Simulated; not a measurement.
## Computed properties of LaMg$_{3}$

```xyz
4
Lattice="0.0000 3.7465 3.7465 3.7465 0.0000 3.7465 3.7465 3.7465 0.0000" Properties=species:S:1:pos:R:3 pbc="T T T"
La    0.0000    0.0000    0.0000
Mg    3.7465    3.7465    3.7465
Mg    1.8733    1.8733    1.8733
Mg    5.6197    5.6197    5.6197
```

Atom numbers follow the list: La1, Mg2, Mg3, Mg4.

The conventional cell has a = 7.493 Å, b = 7.493 Å, c = 7.493 Å, α = 90.00°, β = 90.00°, γ = 90.00°. Around La (atom 1) lie 8 Mg at 3.24 Å. Around Mg (atom 2) lie 8 Mg at 3.24 Å. Around Mg (atom 3) lie 4 La at 3.24 Å and 4 Mg at 3.24 Å.

The cell is COD entry 1522791, as deposited and not checked against the literature; nothing was relaxed. It is an old determination, and later ones may differ.

No spin–orbit coupling, which matters for the heavy atoms here.

All numbers are computed: DFT, PBE, all-electron LAPW, scalar-relativistic; DFT, PBE, PAW with the program's default frozen-core files, scalar-relativistic.

For LAPW: a Γ-centred 9×9×9 k mesh, Fermi–Dirac smearing of 0.03 eV, basis error target 0.5 meV/atom, no spin polarisation. PAW takes a cutoff of 420 eV at this cell. The runs share mesh, smearing and spin set-up. Values come from LAPW unless marked.

- Bader charges (from the PAW run): La1 +0.38, Mg2 +0.61, Mg3 -0.50 e
- Pressure at this cell: 0.23 GPa
- Band gap: none: with an odd electron count and no spin polarisation the bands can't all be full, a metal in this set-up (spin order or a larger cell could open a gap)
- Volume per atom: 177.4 bohr³

Problem. Density of states at the Fermi level (0.2 eV bin): what does the calculation give?

Solution. 2.31 states/eV per cell.

Problem. Löwdin charges (with 1.13 e of the cell spilling out of the atomic basis, so their sizes and signs hang on that basis): what does the calculation give?

Solution. La1 -1.61, Mg2 0.94, Mg3 0.90 e.

Timing: of two timed runs behind this (inputs of 4 atoms), the shorter took 37 s of wall time and the longer 43 s, on one thread (processor not recorded). Launch command: `dft run input.yaml --threads 1 --pin off --max-ram 3072MiB --backend cpu --events-out ev --progress --plain --runs-dir out`. The program was a development build.
